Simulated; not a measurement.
# EuS (Fm-3m): further runs

Runs on EuS. Level: PBE. Tasks: single point.

Program: an electronic-structure code. These are calculated values, not measurements. Logs are shortened: lines on timing, memory, paths and dates and some standing lists are left out, and cuts for length are marked.

**What was measured.**

From “Crystal-field mediated electronic transitions of EuS up to 35 GPa”, 2022, pmc:8786971, for a powder of EuS at 300 K: band gap 1.72 eV (optical).

How close the calculation comes is told below.

## (1) Starting point

It takes space group Fm-3m (No. 225, cubic). The conventional cell has a = 5.957 Å, b = 5.957 Å, c = 5.957 Å, α = 90.00°, β = 90.00°, γ = 90.00°. Eu (site symmetry m-3m) is surrounded by 6 S at 2.98 Å. S (site symmetry m-3m) is surrounded by 6 Eu at 2.98 Å.

## (2) Single point, PBE, collinear spin, ferromagnetic start

input.yaml

```yaml
crystal:
  lattice:
    - [0.0, 2.9785, 2.9785]
    - [2.9785, 0.0, 2.9785]
    - [2.9785, 2.9785, 0.0]
  atoms:
    - { symbol: Eu, position: [0.0, 0.0, 0.0], spin: 7.0 }
    - { symbol: S, position: [0.5, 0.5, 0.5] }
hamiltonian:
  xc: pbe
  pseudopotentials: { kind: paw }
magnetization:
  spin_polarized: true
kpoints:
  mp_grid: { grid: [8, 8, 8] }
scf:
  occupations: { method: gaussian, width: 0.014 }
output:
  forces: true
  stress: true
  eigenvalues: true
```

Potentials or basis: built-in PAW.

Run with:

```console
> dft run input.yaml --threads 2 --pin off --max-ram 5632MiB --backend cpu --events-out ev --progress --plain --runs-dir out
```

The program printed:

```text
Warning: RAYON_NUM_THREADS=2 ignored (pool sized by the plan → 2); use --threads N
Engine: dft, aarch64-unknown-linux-gnu
Pseudopotentials: kind: paw
Pseudopotential: Eu, paw, valence charge 17, recommended cutoff 420 eV (normal), Eu.paw
Pseudopotential: S, paw, valence charge 6, recommended cutoff 420 eV (normal), S.paw
Functional definition: PBE
  parameter kappa = 0.804
  parameter beta = 0.06672455060314922
  exchange = pbe_x(kappa = kappa, mu = beta*pi^2/3)
  correlation = pbe_c(beta = beta)
Crystal: 2 atoms, lattice volume = 52.847 Å³
Basis set: ecut = 420 eV, 1037 PW (Γ), exchange–correlation on 60×60×60 points (8 copies of the dense FFT grid, shifted against one another)
Bands: 19, of which v1, the nominal top of the filled ones, is band 12 counted from 1 (11 counted from 0)
Symmetry: 48 space group operations
Space group: Fm-3m (ITA 225), of the structure as read, at distance tolerance 3.8e-5 Å
Magnetic group: BNS 225.116 (UNI 1618), of the structure as read, at distance tolerance 3.8e-5 Å
k-points: 29 of 512
Non-local potential: Eu, projectors of the file, l = 0: 3, l = 1: 2, l = 2: 2, l = 3: 3
Non-local potential: S, projectors of the file, l = 0: 2, l = 1: 2, l = 2: 2
PAW form: soft (Blöchl's): semilocal exchange-correlation on the pseudo side does not see the compensation charge
PAW one-centre angular grid: Eu, 590 points (default); XC on 64 Gauss nodes
PAW one-centre angular grid: S, 110 points (default); XC on 64 Gauss nodes
Initial density: superposition of atomic densities (chi_scale 0.1, normalization cell)
Starting moments: Σ|m| = 7 μB on 1 of 2 sites
Initial wavefunctions: pseudopotential atomic-orbital guess
Functional: x = pbe(κ = 0.804, μ = 0.2195149727645171), c = pbe(β = 0.06672455060314922)
SCF iter   1: F=—  HF=-9672.006881 eV  |F-HF|=—  |Δ(HF+E_count)|=         —  Δρ=3.99e-2 (↑3.99e-2 ↓2.35e-2)  dr2=9.86e-1  dr2_m=3.61e-1  M=6.865 μB ∫|m|=6.956 μB  β_m=0.30  ethr=3.10e-3  ⟨swp⟩=6.1  Hψ=5256  notcnv=0
Mixer restart at iter 1: flushing history
preconditioner: auto → none  [insulator: Δε(μ)=0.021 eV  Ē_g=12.056 eV  σ=0.014 eV  W_gap=0.50  n_scr=14 (ndim 8)  ℏωp=23.4 eV  f_vac=0.000  D(μ)=3.77/eV (n_scr^D=50)  ε∞_Penn≈4.8]
SCF iter   2: F=—  HF=-9672.126576 eV  |F-HF|=—  |Δ(HF+E_count)|=   1.20e-1  Δρ=2.32e-2 (↑2.32e-2 ↓1.52e-2)  dr2=1.60e-1  dr2_m=1.52e-1  M=6.871 μB ∫|m|=6.976 μB  β_m=0.42  ethr=3.10e-3  ⟨swp⟩=2.9  Hψ=2440  notcnv=0  defer=62
SCF iter   3: F=—  HF=-9672.505580 eV  |F-HF|=—  |Δ(HF+E_count)|=   3.79e-1  Δρ=1.26e-2 (↑1.26e-2 ↓6.79e-3)  dr2=2.99e-2  dr2_m=4.06e-2  M=6.871 μB ∫|m|=6.995 μB  β_m=0.69  ethr=6.96e-4  ⟨swp⟩=2.7  Hψ=2228  notcnv=0  defer=68
SCF iter   4: F=—  HF=-9672.829632 eV  |F-HF|=—  |Δ(HF+E_count)|=         —  Δρ=4.29e-3 (↑4.29e-3 ↓2.00e-3)  dr2=6.62e-3  dr2_m=2.85e-3  M=6.965 μB ∫|m|=7.089 μB  β_m=0.69  ethr=1.30e-4  ⟨swp⟩=3.8  Hψ=2997  notcnv=0  defer=72
Mixer restart at iter 4: flushing history
SCF iter   5: F=—  HF=-9672.863547 eV  |F-HF|=—  |Δ(HF+E_count)|=   3.39e-2  Δρ=2.36e-3 (↑2.36e-3 ↓9.12e-4)  dr2=1.63e-3  dr2_m=9.11e-4  M=6.965 μB ∫|m|=7.096 μB  β_m=0.85  ethr=2.88e-5  ⟨swp⟩=3.1  Hψ=2558  notcnv=0  defer=75
SCF iter   6: F=—  HF=-9672.886359 eV  |F-HF|=—  |Δ(HF+E_count)|=   2.28e-2  Δρ=2.39e-3 (↑2.39e-3 ↓7.94e-4)  dr2=3.50e-3  dr2_m=6.95e-4  M=6.988 μB ∫|m|=7.119 μB  β_m=0.75  ethr=7.11e-6  ⟨swp⟩=3.2  Hψ=2790  notcnv=0  defer=75
SCF iter   7: F=—  HF=-9672.892479 eV  |F-HF|=—  |Δ(HF+E_count)|=   6.12e-3  Δρ=4.93e-4 (↑4.93e-4 ↓2.70e-4)  dr2=3.00e-4  dr2_m=1.66e-5  M=6.988 μB ∫|m|=7.122 μB  β_m=0.67  ethr=7.11e-6  ⟨swp⟩=3.5  Hψ=2788  notcnv=0  defer=76
SCF iter   8: F=—  HF=-9672.892322 eV  |F-HF|=—  |Δ(HF+E_count)|=   1.58e-4  Δρ=6.76e-4 (↑6.76e-4 ↓1.13e-4)  dr2=1.88e-4  dr2_m=6.61e-5  M=6.988 μB ∫|m|=7.122 μB  β_m=0.63  ethr=1.30e-6  ⟨swp⟩=2.5  Hψ=2246  notcnv=0  defer=76
SCF iter   9: F=—  HF=-9672.892615 eV  |F-HF|=—  |Δ(HF+E_count)|=   2.94e-4  Δρ=2.00e-4 (↑2.00e-4 ↓5.76e-5)  dr2=1.16e-5  dr2_m=7.12e-6  M=6.988 μB ∫|m|=7.122 μB  β_m=0.70  ethr=8.16e-7  ⟨swp⟩=2.3  Hψ=2107  notcnv=0  defer=76
SCF iter  10: F=—  HF=-9672.889352 eV  |F-HF|=—  |Δ(HF+E_count)|=   3.26e-3  Δρ=5.78e-5 (↑5.78e-5 ↓2.06e-5)  dr2=9.56e-7  dr2_m=6.42e-7  M=6.988 μB ∫|m|=7.121 μB  β_m=0.85  ethr=5.02e-8  ⟨swp⟩=2.0  Hψ=2018  notcnv=0  defer=76
SCF iter  11: F=—  HF=-9672.889356 eV  |F-HF|=—  |Δ(HF+E_count)|=   3.56e-6  Δρ=2.74e-5 (↑2.74e-5 ↓3.78e-6)  dr2=2.77e-7  dr2_m=1.06e-7  M=6.988 μB ∫|m|=7.121 μB  β_m=0.92  ethr=4.16e-9  ⟨swp⟩=2.0  Hψ=1748  notcnv=0  defer=76
SCF iter  12: F=—  HF=-9672.889356 eV  |F-HF|=—  |Δ(HF+E_count)|=   5.14e-7  Δρ=3.01e-6 (↑3.01e-6 ↓8.73e-7)  dr2=4.88e-9  dr2_m=1.16e-9  M=6.988 μB ∫|m|=7.121 μB  β_m=0.96  ethr=1.20e-9  ⟨swp⟩=2.0  Hψ=1775  notcnv=0  defer=76
SCF iter  13: F=-9672.889356 eV  HF=-9672.889356 eV  |F-HF|=1.09e-11  |Δ(HF+E_count)|=   6.54e-9  Δρ=1.63e-7 (↑1.63e-7 ↓6.09e-8)  dr2=1.18e-11  dr2_m=3.38e-12  M=6.988 μB ∫|m|=7.121 μB  ethr=2.12e-11  ⟨swp⟩=5.5  Hψ=4503  notcnv=0
SCF 1 converged in 13 iterations: F = -9672.889356 eV  dr2 = 1.18e-11
SCF converged after 13 iterations
Magnetization: 6.9883 μB (14.9941 up, 8.0059 down)
Absolute magnetization: 7.1211 μB (∫|ρ↑−ρ↓|, with the PAW one-centre terms)
Spin contamination: 0.0109 ħ² per cell (⟨S²⟩ above its minimum at these occupations)
Per-site moments (μB) at R_I (Å): [(6.762760389848588, 1.22863125), (-0.059852628246195125, 1.22863125)]
Free energy (F): -9672.889356 eV
Harris-Foulkes:  -9672.889356 eV  (|F-HF|=1.09e-11)
Internal energy: -9672.889281 eV  (E = F + TS)
E sigma→0 (E₀):  -9672.889319 eV
Entropy (-TS):   -0.000075 eV (-0.038 meV/atom)
Fermi energy:    10.289246 eV
--- Per-component energies (eV) ---
  E_band       = -7.565910
  E_kinetic    = 460.186036
  E_local      = -2149.952784  (includes V_loc(G=0)·N_el)
  E_nonlocal   = 499.467117
  E_hartree    = 850.456567
  E_xc         = -276.232751
  E_vxc        = -292.758575  (∫ρ·V_xc dr)
  E_paw        = -6987.168786  (= ΣΔE_a)
  E_vpaw       = -225.420940  (= ΣTr[D̂ρ^β])
  E_aug_tail   = 0.000002  (compensation charges beyond the density's cutoff)
  E_ewald      = -2069.644683
  E_smearing   = -0.000075  (= −TS)
  E_closure    = -0.000000  (closes the sum)
  Σ components = -9672.889356   (vs F -9672.889356, Δ=0.00e0)
--- Forces (eV/Å), atoms counted from 1 ---
  atom   1  Eu    -0.00000000     0.00000000    -0.00000000
  atom   2  S      0.00000000    -0.00000000     0.00000000
  max |Σ_I F_I| component: 4.73e-30 eV/Å
--- Stress (GPa, compression-positive) ---
       -2.472072       0.000000       0.000000
       -0.000000      -2.472072      -0.000000
       -0.000000      -0.000000      -2.472072
  P = ⅓ Tr σ = -2.4721 GPa (-24.721 kbar)
--- Band table (eV; the first three rows and the last of 58) ---
  k-point 0 ↑: bands = ["-31.1198", "-9.8244", "-9.8244", "-9.8244", "-3.1219", "7.5786", "7.5786", "7.5786", "9.9191", "10.0769", "10.0769", "10.0769", "10.3938", "10.3938", "10.3938", "11.1717", "11.4356", "11.4356", "11.4357"]
  k-point 1 ↑: bands = ["-31.1179", "-9.8759", "-9.8280", "-9.8280", "-3.0036", "7.0310", "7.3785", "7.3785", "9.9114", "10.0470", "10.0470", "10.0777", "10.2187", "10.2587", "10.2587", "11.4706", "11.7291", "11.7291", "12.0573"]
  k-point 2 ↑: bands = ["-31.1134", "-9.9956", "-9.8368", "-9.8368", "-2.7133", "6.0460", "6.9661", "6.9661", "9.8985", "9.9952", "9.9952", "10.0792", "10.1025", "10.1162", "10.1162", "11.8156", "12.4523", "12.4523", "13.4355"]
  k-point 28 ↓: bands = ["-28.0224", "-7.7252", "-7.7252", "-7.6893", "-2.5371", "6.3937", "6.8056", "6.8056", "12.5796", "12.5796", "14.4639", "14.5672", "14.6073", "14.6073", "14.7591", "15.0018", "15.0018", "15.0268", "15.3971"]
```

Run time: 3.3 s. Hardware: 2 threads of Arm Neoverse V2, shared host; peak memory 0.37 GiB.

What came out:

| Property | Result |
| --- | --- |
| Free energy | -9672.8894 eV |
| Pressure | -2.5 GPa |
| Band gap on the k mesh | none (metal or under the smearing width) |
| Net moment | 6.99 μB per cell |
| Absolute moment | 7.12 μB per cell |
| Site moments | Eu +6.76; S -0.06 μB |

Caveat: spin-orbit coupling is left out, which moves the levels of the heavy elements; a cell with one magnetic atom can't hold antiferromagnetic order, which such compounds often take; without U or exact exchange the f levels are misplaced, which can close gaps and shift moments and volumes.

## (3) Single point, PBE, collinear spin, ferromagnetic start

input.yaml, as its differences from that of step 2:

```diff
@@ -16,3 +16,3 @@
 scf:
-  occupations: { method: gaussian, width: 0.014 }
+  occupations: { method: gaussian, width: 0.015 }
 output:
```

Potentials or basis: built-in PAW.

Run with:

```console
> dft run input.yaml --threads 2 --pin off --max-ram 5632MiB --backend cpu --events-out ev --progress --plain --runs-dir out
```

Wall time 2.9 s (2 threads of Arm Neoverse V2, shared host); peak memory 0.37 GiB.

It converged, with:

- Free energy: -9672.8894 eV
- Pressure: -2.5 GPa
- Band gap on the k mesh: none (metal or under the smearing width)
- Net moment: 6.99 μB per cell
- Absolute moment: 7.12 μB per cell
- Site moments: Eu +6.76; S -0.06 μB

Levels at points of the mesh, in eV from the Fermi level:
Spin up:
| k point | band 11 | band 12 | band 13 | band 14 | band 15 | band 16 | band 17 | band 18 | band 19 |
| --- | --- | --- | --- | --- | --- | --- | --- | --- | --- |
| (0.00, 0.00, 0.00) | -0.21 | -0.21 | 0.10 | 0.10 | 0.10 | 0.88 | 1.15 | 1.15 | 1.15 |
| (0.00, 0.00, -0.50) | -0.34 | -0.25 | -0.25 | -0.22 | -0.21 | 3.00 | 3.29 | 3.71 | 3.71 |
| (0.00, -0.50, -0.50) | -0.29 | -0.27 | -0.27 | -0.23 | -0.04 | -0.04 | 3.15 | 3.31 | 4.58 |
Spin down:
```
             k point  band 5  band 6  band 7  band 8  band 9  band 10  band 11  band 12
  (0.00, 0.00, 0.00)  -13.40   -2.56   -2.56   -2.56    1.49     1.91     1.91     1.91
 (0.00, 0.00, -0.50)  -12.44   -5.07   -3.69   -3.69    2.89     4.05     4.05     4.12
(0.00, -0.50, -0.50)  -13.07   -3.68   -2.91   -2.91   -0.08     3.99     4.03     4.21
```

Caveat: spin-orbit coupling is left out, which moves the levels of the heavy elements; a cell with one magnetic atom can't hold antiferromagnetic order, which such compounds often take; without U or exact exchange the f levels are misplaced, which can close gaps and shift moments and volumes.

## (4) Single point, PBE, collinear spin, ferromagnetic start

input.yaml, as its differences from that of step 3:

```diff
@@ -16,3 +16,3 @@
 scf:
-  occupations: { method: gaussian, width: 0.015 }
+  occupations: { method: gaussian, width: 0.016 }
 output:
```

Potentials or basis: built-in PAW.

Run with:

```console
> dft run input.yaml --threads 2 --pin off --max-ram 5632MiB --backend cpu --events-out ev --progress --plain --runs-dir out
```

The program printed:

```text
Warning: RAYON_NUM_THREADS=2 ignored (pool sized by the plan → 2); use --threads N
[... 9 set-up lines as earlier in the session ...]
Crystal: 2 atoms, lattice volume = 52.847 Å³
Basis set: ecut = 420 eV, 1037 PW (Γ), exchange–correlation on 60×60×60 points (8 copies of the dense FFT grid, shifted against one another)
Bands: 19, of which v1, the nominal top of the filled ones, is band 12 counted from 1 (11 counted from 0)
[... 2 set-up lines as earlier in the session ...]
Magnetic group: BNS 225.116 (UNI 1618), of the structure as read, at distance tolerance 3.8e-5 Å
k-points: 29 of 512
[... 6 set-up lines as earlier in the session ...]
Starting moments: Σ|m| = 7 μB on 1 of 2 sites
[... 2 set-up lines as earlier in the session ...]
SCF iter   1: F=—  HF=-9672.007092 eV  |F-HF|=—  |Δ(HF+E_count)|=         —  Δρ=3.98e-2 (↑3.98e-2 ↓2.35e-2)  dr2=9.85e-1  dr2_m=3.61e-1  M=6.865 μB ∫|m|=6.956 μB  β_m=0.30  ethr=3.10e-3  ⟨swp⟩=6.1  Hψ=5256  notcnv=0
Mixer restart at iter 1: flushing history
preconditioner: auto → Kerker (q_TF=auto, 2.375 Å⁻¹)  [metal: Δε(μ)=0.021 eV  Ē_g=12.055 eV  σ=0.016 eV  W_gap=0.49  n_scr=14 (ndim 8)  ℏωp=23.4 eV  f_vac=0.000  D(μ)=3.89/eV (n_scr^D=50)]
spin=Collinear: Kerker preconditioning applied to the charge; magnetization (m = ρ↑ − ρ↓) channel mixes plain (no charge-response kernel on spin).
SCF iter   2: F=—  HF=-9672.206487 eV  |F-HF|=—  |Δ(HF+E_count)|=   1.99e-1  Δρ=2.68e-2 (↑2.68e-2 ↓1.68e-2)  dr2=5.01e-1  dr2_m=1.66e-1  M=6.871 μB ∫|m|=6.967 μB  β_m=0.55  ethr=3.10e-3  ⟨swp⟩=2.3  Hψ=2090  notcnv=0  defer=58
preconditioner: auto → none  [insulator: Δε(μ)=0.026 eV  Ē_g=11.936 eV  σ=0.016 eV  W_gap=0.53  n_scr=14 (ndim 8)  ℏωp=23.4 eV  f_vac=0.000  D(μ)=2.97/eV (n_scr^D=26)  ε∞_Penn≈4.8]
SCF iter   3: F=—  HF=-9672.630134 eV  |F-HF|=—  |Δ(HF+E_count)|=   4.24e-1  Δρ=1.45e-2 (↑1.45e-2 ↓3.55e-3)  dr2=1.02e-1  dr2_m=2.95e-2  M=6.902 μB ∫|m|=7.031 μB  β_m=0.61  ethr=2.18e-3  ⟨swp⟩=3.1  Hψ=2136  notcnv=0  defer=67
SCF iter   4: F=—  HF=-9672.810839 eV  |F-HF|=—  |Δ(HF+E_count)|=         —  Δρ=3.52e-3 (↑3.52e-3 ↓3.05e-3)  dr2=2.43e-2  dr2_m=1.66e-3  M=6.959 μB ∫|m|=7.074 μB  β_m=0.61  ethr=4.41e-4  ⟨swp⟩=3.4  Hψ=2804  notcnv=0  defer=70
Mixer restart at iter 4: flushing history
SCF iter   5: F=—  HF=-9672.826591 eV  |F-HF|=—  |Δ(HF+E_count)|=   1.58e-2  Δρ=7.10e-3 (↑7.10e-3 ↓1.12e-3)  dr2=2.61e-2  dr2_m=6.30e-3  M=6.965 μB ∫|m|=7.099 μB  β_m=0.60  ethr=1.06e-4  ⟨swp⟩=3.1  Hψ=2408  notcnv=0  defer=73
SCF iter   6: F=—  HF=-9672.861526 eV  |F-HF|=—  |Δ(HF+E_count)|=   3.49e-2  Δρ=1.50e-3 (↑1.50e-3 ↓1.21e-3)  dr2=7.16e-4  dr2_m=4.88e-4  M=6.965 μB ∫|m|=7.094 μB  β_m=0.67  ethr=1.06e-4  ⟨swp⟩=3.3  Hψ=2462  notcnv=0  defer=73
SCF iter   7: F=—  HF=-9672.879214 eV  |F-HF|=—  |Δ(HF+E_count)|=   1.77e-2  Δρ=3.53e-3 (↑3.53e-3 ↓5.12e-4)  dr2=5.01e-3  dr2_m=1.61e-3  M=6.986 μB ∫|m|=7.118 μB  β_m=0.67  ethr=3.11e-6  ⟨swp⟩=2.3  Hψ=2423  notcnv=0  defer=75
SCF iter   8: F=—  HF=-9672.891453 eV  |F-HF|=—  |Δ(HF+E_count)|=   1.22e-2  Δρ=9.95e-4 (↑9.95e-4 ↓1.03e-4)  dr2=3.85e-4  dr2_m=1.26e-4  M=6.988 μB ∫|m|=7.123 μB  β_m=0.83  ethr=3.11e-6  ⟨swp⟩=3.8  Hψ=2706  notcnv=0  defer=75
SCF iter   9: F=—  HF=-9672.892640 eV  |F-HF|=—  |Δ(HF+E_count)|=   1.19e-3  Δρ=1.76e-4 (↑1.76e-4 ↓3.47e-5)  dr2=2.60e-5  dr2_m=3.32e-6  M=6.988 μB ∫|m|=7.122 μB  β_m=0.87  ethr=1.67e-6  ⟨swp⟩=2.5  Hψ=2514  notcnv=0  defer=75
SCF iter  10: F=—  HF=-9672.889366 eV  |F-HF|=—  |Δ(HF+E_count)|=   3.27e-3  Δρ=3.44e-5 (↑3.44e-5 ↓6.11e-6)  dr2=9.06e-7  dr2_m=1.46e-7  M=6.988 μB ∫|m|=7.121 μB  β_m=0.93  ethr=1.13e-7  ⟨swp⟩=2.0  Hψ=2027  notcnv=0  defer=75
SCF iter  11: F=—  HF=-9672.889367 eV  |F-HF|=—  |Δ(HF+E_count)|=   1.07e-6  Δρ=4.51e-6 (↑4.51e-6 ↓3.03e-6)  dr2=3.16e-9  dr2_m=5.90e-9  M=6.988 μB ∫|m|=7.121 μB  β_m=0.97  ethr=3.94e-9  ⟨swp⟩=2.4  Hψ=1791  notcnv=0  defer=75
SCF iter  12: F=-9672.889367 eV  HF=-9672.889367 eV  |F-HF|=1.94e-8  |Δ(HF+E_count)|=   2.04e-8  Δρ=6.48e-6 (↑6.48e-6 ↓3.38e-7)  dr2=1.94e-8  dr2_m=5.01e-9  M=6.988 μB ∫|m|=7.121 μB  ethr=1.37e-11  ⟨swp⟩=5.3  Hψ=4519  notcnv=0
SCF 1 converged in 12 iterations: F = -9672.889367 eV  dr2 = 1.94e-8
SCF converged after 12 iterations
Magnetization: 6.9883 μB (14.9941 up, 8.0059 down)
Absolute magnetization: 7.1211 μB (∫|ρ↑−ρ↓|, with the PAW one-centre terms)
Spin contamination: 0.0109 ħ² per cell (⟨S²⟩ above its minimum at these occupations)
Per-site moments (μB) at R_I (Å): [(6.762738797836785, 1.22863125), (-0.05985113116309698, 1.22863125)]
Free energy (F): -9672.889367 eV
Harris-Foulkes:  -9672.889367 eV  (|F-HF|=1.94e-8)
Internal energy: -9672.889278 eV  (E = F + TS)
E sigma→0 (E₀):  -9672.889322 eV
Entropy (-TS):   -0.000090 eV (-0.045 meV/atom)
Fermi energy:    10.288572 eV
--- Per-component energies (eV) ---
  E_band       = -7.564548
  E_kinetic    = 460.186153
  E_local      = -2149.945101  (includes V_loc(G=0)·N_el)
  E_nonlocal   = 499.464482
  E_hartree    = 850.450638
  E_xc         = -276.232965
  E_vxc        = -292.758870  (∫ρ·V_xc dr)
  E_paw        = -6987.167803  (= ΣΔE_a)
  E_vpaw       = -225.420267  (= ΣTr[D̂ρ^β])
  E_aug_tail   = 0.000002  (compensation charges beyond the density's cutoff)
  E_ewald      = -2069.644683
  E_smearing   = -0.000090  (= −TS)
  E_closure    = -0.000000  (closes the sum)
  Σ components = -9672.889367   (vs F -9672.889367, Δ=0.00e0)
--- Forces (eV/Å), atoms counted from 1 ---
  atom   1  Eu    -0.00000000     0.00000000     0.00000000
  atom   2  S      0.00000000     0.00000000     0.00000000
  max |Σ_I F_I| component: 2.60e-30 eV/Å
--- Stress (GPa, compression-positive) ---
       -2.472511       0.000000      -0.000000
       -0.000000      -2.472511       0.000000
       -0.000000       0.000000      -2.472511
  P = ⅓ Tr σ = -2.4725 GPa (-24.725 kbar)
--- Band table (eV; the first three rows and the last of 58) ---
  k-point 0 ↑: bands = ["-31.1198", "-9.8243", "-9.8243", "-9.8243", "-3.1219", "7.5786", "7.5786", "7.5786", "9.9192", "10.0771", "10.0771", "10.0771", "10.3939", "10.3939", "10.3939", "11.1717", "11.4357", "11.4357", "11.4357"]
  k-point 1 ↑: bands = ["-31.1179", "-9.8759", "-9.8280", "-9.8280", "-3.0036", "7.0310", "7.3785", "7.3785", "9.9115", "10.0471", "10.0471", "10.0778", "10.2189", "10.2588", "10.2588", "11.4706", "11.7292", "11.7292", "12.0574"]
  k-point 2 ↑: bands = ["-31.1133", "-9.9955", "-9.8368", "-9.8368", "-2.7133", "6.0460", "6.9661", "6.9661", "9.8986", "9.9954", "9.9954", "10.0794", "10.1026", "10.1163", "10.1163", "11.8156", "12.4523", "12.4523", "13.4355"]
  k-point 28 ↓: bands = ["-28.0223", "-7.7252", "-7.7252", "-7.6892", "-2.5371", "6.3937", "6.8056", "6.8056", "12.5797", "12.5797", "14.4640", "14.5673", "14.6074", "14.6074", "14.7593", "15.0019", "15.0019", "15.0269", "15.3972"]
```

Run time: 3.1 s. Hardware: 2 threads of Arm Neoverse V2, shared host; peak memory 0.37 GiB.

What came out:

```yaml
Free_energy: -9672.8894 eV
Pressure: -2.5 GPa
Band_gap_on_the_k_mesh: none (metal or under the smearing width)
Net_moment: 6.99 μB per cell
Absolute_moment: 7.12 μB per cell
Site_moments: Eu +6.76; S -0.06 μB
```

Caveat: spin-orbit coupling is left out, which moves the levels of the heavy elements; a cell with one magnetic atom can't hold antiferromagnetic order, which such compounds often take; without U or exact exchange the f levels are misplaced, which can close gaps and shift moments and volumes. The state reached can hang on the start; a lower one may exist.

[end of part 1 of 2]
